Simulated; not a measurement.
# AlN (P6_3mc): Y in place of Al, part 2 of 2

Aim: put Y in place of Al into a supercell of AlN (P6_3mc) with 36 atoms, relax the atoms and find what it costs and how the neighbours respond.

DFT PBEsol, scalar-relativistic, plane waves, PAW.

## (3) The log goes on: Y_Al, charge +0, atoms relaxed at the host's cell

The log, continued:

```text
SCF iter   3: F=—  HF=-19576.316050 eV  |F-HF|=—  |Δ(HF+E_count)|=   9.94e-5  Δρ=1.19e-4  dr2=4.33e-5  ethr=2.61e-7  ⟨swp⟩=2.0  Hψ=317  notcnv=0  defer=57
SCF iter   4: F=—  HF=-19576.316758 eV  |F-HF|=—  |Δ(HF+E_count)|=   7.08e-4  Δρ=3.28e-5  dr2=3.64e-6  ethr=2.85e-8  ⟨swp⟩=2.0  Hψ=283  notcnv=0  defer=57
SCF iter   5: F=—  HF=-19576.316757 eV  |F-HF|=—  |Δ(HF+E_count)|=   3.29e-7  Δρ=1.01e-5  dr2=4.42e-7  ethr=2.40e-9  ⟨swp⟩=2.0  Hψ=310  notcnv=0  defer=57
SCF iter   6: F=-19576.316757 eV  HF=-19576.316757 eV  |F-HF|=1.45e-8  |Δ(HF+E_count)|=   8.97e-8  Δρ=3.12e-6  dr2=3.56e-8  ethr=6.58e-11  ⟨swp⟩=12.0  Hψ=1047  notcnv=0
SCF 5 converged in 6 iterations: F = -19576.316757 eV  dr2 = 3.56e-8
relax step   5: F+E_penalty+E_count = -19576.31675709 eV  Δ(F+E_penalty+E_count) = -2.270e-3 eV  max|allowed force component| = 6.228e-2 eV/Å  Δτ_max = 0.0109 Å  (6 SCF iters, accepted)
SCF iter   1: F=—  HF=-19576.316339 eV  |F-HF|=—  |Δ(HF+E_count)|=         —  Δρ=2.05e-4  dr2=1.79e-4  ethr=2.26e-6  ⟨swp⟩=2.0  Hψ=418  notcnv=0  defer=57
preconditioner: auto → Resta (q_TF=auto, 2.345 Å⁻¹)  ε∞=4.1  [insulator: Δε(μ)=4.631 eV  Ē_g=13.315 eV  σ=0.020 eV  W_gap=1.00  n_scr=92 (ndim 8)  ℏωp=23.4 eV  f_vac=0.000  D(μ)=0.00/eV (n_scr^D=0)  ε∞_Penn≈4.1]
SCF iter   2: F=—  HF=-19576.316288 eV  |F-HF|=—  |Δ(HF+E_count)|=   5.07e-5  Δρ=9.71e-5  dr2=4.33e-5  ethr=1.17e-7  ⟨swp⟩=2.0  Hψ=334  notcnv=0  defer=57
SCF iter   3: F=—  HF=-19576.316995 eV  |F-HF|=—  |Δ(HF+E_count)|=   7.07e-4  Δρ=4.36e-5  dr2=6.47e-6  ethr=2.85e-8  ⟨swp⟩=2.0  Hψ=288  notcnv=0  defer=57
SCF iter   4: F=—  HF=-19576.316994 eV  |F-HF|=—  |Δ(HF+E_count)|=   1.62e-6  Δρ=8.73e-6  dr2=3.04e-7  ethr=4.26e-9  ⟨swp⟩=2.0  Hψ=302  notcnv=0  defer=57
SCF iter   5: F=-19576.316994 eV  HF=-19576.316994 eV  |F-HF|=1.94e-8  |Δ(HF+E_count)|=   5.00e-8  Δρ=2.54e-6  dr2=2.69e-8  ethr=6.58e-11  ⟨swp⟩=10.5  Hψ=954  notcnv=0
SCF 6 converged in 5 iterations: F = -19576.316994 eV  dr2 = 2.69e-8
relax step   6: F+E_penalty+E_count = -19576.31699361 eV  Δ(F+E_penalty+E_count) = -2.365e-4 eV  max|allowed force component| = 1.602e-2 eV/Å  Δτ_max = 0.0028 Å  (5 SCF iters, accepted)
SCF converged after 5 iterations
Free energy (F): -19576.316994 eV
Harris-Foulkes:  -19576.316994 eV  (|F-HF|=1.94e-8)
Internal energy: -19576.316994 eV  (E = F + TS)
E sigma→0 (E₀):  -19576.316994 eV
Fermi energy:    9.904758 eV
--- Per-component energies (eV) ---
  E_band       = 207.980611
  E_kinetic    = 3163.126085
  E_local      = -4636.435146  (includes V_loc(G=0)·N_el)
  E_nonlocal   = 1048.121644
  E_hartree    = 1610.084618
  E_xc         = -1952.647343
  E_vxc        = -2113.603402  (∫ρ·V_xc dr)
  E_paw        = -12720.783667  (= ΣΔE_a)
  E_vpaw       = -473.400275  (= ΣTr[D̂ρ^β])
  E_aug_tail   = 0.001708  (compensation charges beyond the density's cutoff)
  E_ewald      = -6088.764808
  E_core_change = 0.979915  (= ΣΔE_core)
  E_smearing   = -0.000000  (= −TS)
  E_closure    = -0.000000  (closes the sum)
  Σ components = -19576.316994   (vs F -19576.316994, Δ=0.00e0)
--- Forces (eV/Å), atoms counted from 1 ---
  atom   1  Y     -0.00000000     0.00000000     0.01601840
  atom   2  Al    -0.00035244     0.00039367    -0.00128230
  atom   3  Al     0.00051715     0.00010839    -0.00128230
  atom   4  Al    -0.00051715     0.00010839    -0.00128230
  atom   5  Al     0.00035244     0.00039367    -0.00128230
  atom   6  Al     0.00016470    -0.00050206    -0.00128230
  atom   7  Al    -0.00000000     0.00000000    -0.00533626
  atom   8  Al    -0.00000000     0.00000000    -0.00683531
  atom   9  Al    -0.00016470    -0.00050206    -0.00128230
  atom  10  Al     0.00191694    -0.00110675     0.00074075
  atom  11  Al    -0.00191767    -0.00110717    -0.00297746
  atom  12  Al    -0.00191694    -0.00110675     0.00074075
  atom  13  Al     0.00000000     0.00221434    -0.00297746
  atom  14  Al     0.00000000    -0.00177910    -0.00148921
  atom  15  Al     0.00000000     0.00221350     0.00074075
  atom  16  Al    -0.00154075     0.00088955    -0.00148921
  atom  17  Al     0.00191767    -0.00110717    -0.00297746
  atom  18  Al     0.00154075     0.00088955    -0.00148921
  atom  19  N     -0.00000000     0.00000000    -0.01361936
  atom  20  N     -0.00194937     0.00548893     0.00323818
  atom  21  N      0.00572824    -0.00105626     0.00323818
  atom  22  N     -0.00572824    -0.00105626     0.00323818
  atom  23  N      0.00194937     0.00548893     0.00323818
  atom  24  N      0.00377887    -0.00443267     0.00323818
  atom  25  N     -0.00000000     0.00000000     0.01196172
  atom  26  N     -0.00000000     0.00000000     0.00340119
  atom  27  N     -0.00377887    -0.00443267     0.00323818
  atom  28  N      0.00104888    -0.00060557    -0.00573533
  atom  29  N      0.00206548     0.00119250     0.00411292
  atom  30  N     -0.00104888    -0.00060557    -0.00573533
  atom  31  N      0.00000000    -0.00238501     0.00411292
  atom  32  N      0.00000000    -0.00357377    -0.00041139
  atom  33  N     -0.00000000     0.00121115    -0.00573533
  atom  34  N     -0.00309498     0.00178689    -0.00041139
  atom  35  N     -0.00206548     0.00119250     0.00411292
  atom  36  N      0.00309498     0.00178689    -0.00041139
  max |Σ_I F_I| component: 4.65e-5 eV/Å
--- Band table (eV) ---
  k-point 0: bands = ["-31.5415", "-12.1833", "-12.1833", "-12.0966", "-7.3206", "-6.3248", "-6.3248", "-6.2269", "-5.9026", "-5.8435", "-5.8435", "-5.4849", "-5.4849", "-5.4623", "-5.2371", "-5.0878", "-5.0190", "-5.0190", "-4.8960", "-4.5707", "-4.5707", "-4.5680", "2.3196", "2.5528", "2.5528", "2.5678", "2.6881", "2.6881", "2.8774", "2.8864", "2.8864", "2.9310", "2.9466", "2.9466", "3.0422", "3.1328", "3.1328", "3.4277", "3.5174", "3.5174", "4.1231", "4.1413", "4.1413", "4.6899", "4.6899", "4.9817", "5.4028", "5.4028", "5.6381", "5.7292", "5.7292", "5.9412", "6.0174", "6.0188", "6.0188", "6.1391", "6.1680", "6.1680", "6.2391", "6.2976", "6.2976", "6.3879", "6.4107", "6.5325", "6.5325", "6.6467", "6.6976", "6.6976", "6.8543", "6.8543", "6.9564", "7.1575", "7.1575", "7.3281", "7.4604", "7.4604", "12.4486", "12.5611", "12.5611", "12.7674", "12.7674", "13.0009", "13.3133", "13.3133", "13.4607", "13.7002", "13.7002", "13.7421", "13.8724", "13.8724", "14.0683", "14.6327", "14.6327", "14.9426", "15.4576", "15.5389", "15.5389", "15.7914", "15.7914", "15.9698", "16.1341", "16.2465", "16.2465", "16.9539", "16.9539", "17.0339", "17.4664", "17.6635", "17.6635", "17.8115", "17.9251", "17.9578"]
  k-point 1: bands = ["-31.5415", "-12.1836", "-12.1833", "-12.0966", "-7.1835", "-6.6073", "-6.4006", "-6.3218", "-6.0392", "-5.6769", "-5.5999", "-5.4143", "-5.3800", "-5.3067", "-5.2635", "-5.2316", "-5.0570", "-4.9866", "-4.9175", "-4.7542", "-4.5603", "-4.4448", "1.8542", "2.0572", "2.2117", "2.2776", "2.4073", "2.4661", "2.5767", "2.6403", "2.8225", "2.8308", "3.1470", "3.4843", "3.4997", "3.6879", "3.8766", "3.9903", "4.1139", "4.3699", "4.5342", "4.5569", "4.7033", "4.7116", "4.7344", "4.8540", "4.9675", "5.1158", "5.1419", "5.2685", "5.5202", "5.5393", "5.7685", "5.8060", "5.9262", "5.9347", "6.0301", "6.1133", "6.1333", "6.1872", "6.2151", "6.2759", "6.3228", "6.4533", "6.5049", "6.5364", "6.6723", "6.6894", "6.7711", "6.9416", "6.9475", "7.1478", "7.2166", "7.3110", "7.5054", "7.5891", "12.2204", "12.6123", "12.6590", "12.8185", "12.9651", "13.0955", "13.3230", "13.4836", "13.5740", "13.8789", "14.0610", "14.1215", "14.1957", "14.2048", "14.5769", "14.5781", "14.8393", "15.1890", "15.2577", "15.4781", "15.8825", "16.1000", "16.1048", "16.3183", "16.3526", "16.5148", "16.6317", "16.7649", "16.7804", "16.8273", "16.9248", "17.0806", "17.1798", "17.2366", "17.3138", "17.5676"]
--- Relaxed structure (6 steps of the walk, 5 accepted, 0 SCFs on fresh bases) ---
  F+E_penalty+E_count = -19576.31699361 eV   max|allowed force component| = 1.602e-2 eV/Å
  atoms:
    - { symbol: Y, position: [0.05901669928760324, 0.39235003262093654, 0.05901669928760324] }
    - { symbol: Al, position: [0.05406703984423884, 0.05286245585144292, 0.3941333819782933] }
    - { symbol: Al, position: [0.3941333819782933, 0.3874003731775721, 0.7195291225181095] }
    - { symbol: Al, position: [0.7195291225181095, 0.3874003731775721, 0.3941333819782933] }
    - { symbol: Al, position: [0.39413338197829334, 0.05286245585144295, 0.05406703984423887] }
    - { symbol: Al, position: [0.05406703984423877, 0.7274667153116265, 0.7195291225181095] }
    - { symbol: Al, position: [0.3878003481467774, 0.7211336814801107, 0.3878003481467774] }
    - { symbol: Al, position: [0.7242235053855444, 0.05755683871887779, 0.7242235053855444] }
    - { symbol: Al, position: [0.7195291225181096, 0.7274667153116265, 0.054067039844238884] }
    - { symbol: Al, position: [0.7723465302089503, 0.10567986354228359, 0.10964190147170894] }
    - { symbol: Al, position: [0.7777675869281605, 0.7787826222454235, 0.44544928891209035] }
    - { symbol: Al, position: [0.10964190147170894, 0.10567986354228359, 0.7723465302089503] }
    - { symbol: Al, position: [0.44544928891209007, 0.11110092026149371, 0.44544928891209007] }
    - { symbol: Al, position: [0.11107699127422019, 0.7887090489740805, 0.11107699127422019] }
    - { symbol: Al, position: [0.7723465302089502, 0.4429752348050423, 0.7723465302089502] }
    - { symbol: Al, position: [0.11107699127422013, 0.44441032460755353, 0.4553757156407472] }
    - { symbol: Al, position: [0.4454492889120903, 0.7787826222454235, 0.7777675869281605] }
    - { symbol: Al, position: [0.45537571564074725, 0.4444103246075535, 0.11107699127422016] }
    - { symbol: N, position: [0.9128637901147867, 0.24619712344812011, 0.9128637901147867] }
    - { symbol: N, position: [0.9268798871101903, 0.9318625351757346, 0.26364379409925465] }
    - { symbol: N, position: [0.26364379409925465, 0.2602132204435237, 0.5985292018424013] }
    - { symbol: N, position: [0.5985292018424013, 0.26021322044352374, 0.2636437940992547] }
    - { symbol: N, position: [0.2636437940992547, 0.9318625351757346, 0.9268798871101904] }
    - { symbol: N, position: [0.9268798871101904, 0.5969771274325881, 0.5985292018424013] }
    - { symbol: N, position: [0.25824039700577484, 0.5915737303391082, 0.25824039700577484] }
    - { symbol: N, position: [0.5953265083914473, 0.9286598417247807, 0.5953265083914473] }
    - { symbol: N, position: [0.5985292018424013, 0.596977127432588, 0.9268798871101904] }
    - { symbol: N, position: [0.976392620491519, 0.3097259538248526, 0.3536704251076908] }
    - { symbol: N, position: [0.9836001651335002, 0.9809014079369501, 0.6475680746036167] }
    - { symbol: N, position: [0.3536704251076908, 0.3097259538248526, 0.976392620491519] }
    - { symbol: N, position: [0.647568074603617, 0.3169334984668339, 0.647568074603617] }
    - { symbol: N, position: [0.316421850338099, 0.9837307242776232, 0.316421850338099] }
    - { symbol: N, position: [0.976392620491519, 0.6870037584410241, 0.976392620491519] }
    - { symbol: N, position: [0.3164218503380991, 0.6497551836714325, 0.6503973909442898] }
    - { symbol: N, position: [0.6475680746036169, 0.9809014079369502, 0.9836001651335005] }
    - { symbol: N, position: [0.6503973909442898, 0.6497551836714325, 0.3164218503380991] }
```

Wall time 14 s (8 threads of Arm Neoverse V1, shared host); peak memory 0.76 GiB.

Relaxation path:

```
step  energy from step 1 (eV/cell)  largest force component (eV/Å)
   1                        0.0000                          7.5282
   2                       -3.2986                          1.4086
  3x                       -3.1081                          1.2113
   4                       -3.5721                          0.1185
   5                       -3.5744                          0.0623
   6                       -3.5746                          0.0160
```

Step 1 is the start. 1 step was tried and not accepted (marked x).

The largest move, 0.26 Å, is shared by several atoms, N33 among them.

Result: free energy -19576.317 eV, gap on the mesh 4.63 eV.

## (4) How the shell moved

| state | neighbours of the first change (round the atom where it ends) | largest move from the ideal sites (Å) | cell moment (μB) | gap on the mesh (eV) |
| --- | --- | --- | --- | --- |
| ideal sites | 3 N at 1.89, 1 N at 1.90 Å |  | 0.00 |  |
| charge 0 | 3 N at 2.13, 1 N at 2.19 Å | 0.26 | 0.00 | 4.63 |

## (5) Results

The summary covers parts 1 to 2.

| quantity | value |
| --- | --- |
| formation energy, neutral | 1.45 eV |
| largest move, neutral | 0.26 Å |

What this shows: With atoms taken from and given to the elements' standard states, the neutral defect costs 1.45 eV; that is one limit of the chemical potentials, and it holds no correction for gases. In the neutral cell the 4 nearest neighbours move out by 0.25 Å on average. A cell of 36 atoms is small: the defect feels its images, and no test of size was made.
